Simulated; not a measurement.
BeSe:

```
Se Be
1.0
     0.00000    2.53500    2.53500
     2.53500    0.00000    2.53500
     2.53500    2.53500    0.00000
Se Be
1 1
Direct
  0.75000 0.75000 0.75000
  0.00000 0.00000 0.00000
```

- Program: an electronic-structure code
- Task: relaxation of cell and atoms
- Functional: PBE
- Potentials or basis: built-in PAW
- Cutoff: 420 eV (not typed: the program's choice for these potentials)
- k mesh: 9 × 9 × 9
- Occupations: fermi-dirac, width 0.05 eV
- Spin: no spin polarisation

At the start: volume 16.29 Å³/atom.

Question: Where does the relaxation end?

Answer: It ends after 5 steps and the volume is 17.35 Å³/atom (+6.5 %); space group F-43m (No. 216, to 0.05 Å).

The path:
```csv
step,energy change (eV),largest force (eV/Å),volume (Å³)
1,0.0000,0.0000,32.58
2,-0.0316,0.0000,34.18
3,-0.0335,0.0000,34.66
4,-0.0335,0.0000,34.70
5,-0.0337,0.0000,34.70
```

Final structure:
```yaml
crystal:
  lattice:
    - [0.00000, 2.58881, 2.58881]
    - [2.58881, 0.00000, 2.58881]
    - [2.58881, 2.58881, 0.00000]
  atoms:
    - { symbol: Se, position: [0.75000, 0.75000, 0.75000] }
    - { symbol: Be, position: [0.00000, 0.00000, 0.00000] }
```

Caveat: the plane-wave basis is chosen anew once the cell has moved, so the energies of steps on either side of that aren't comparable.

Timing: the PBE cell relaxation behind this (2 atoms in its input) needed 4 s of wall time on 2 threads of Arm Neoverse V2, with a peak memory of 0.31 GiB. Command: `dft run input.yaml --threads 2 --pin off --max-ram 5632MiB --backend cpu --events-out ev --progress --plain --runs-dir out`. The host was shared, and the program was a development build.
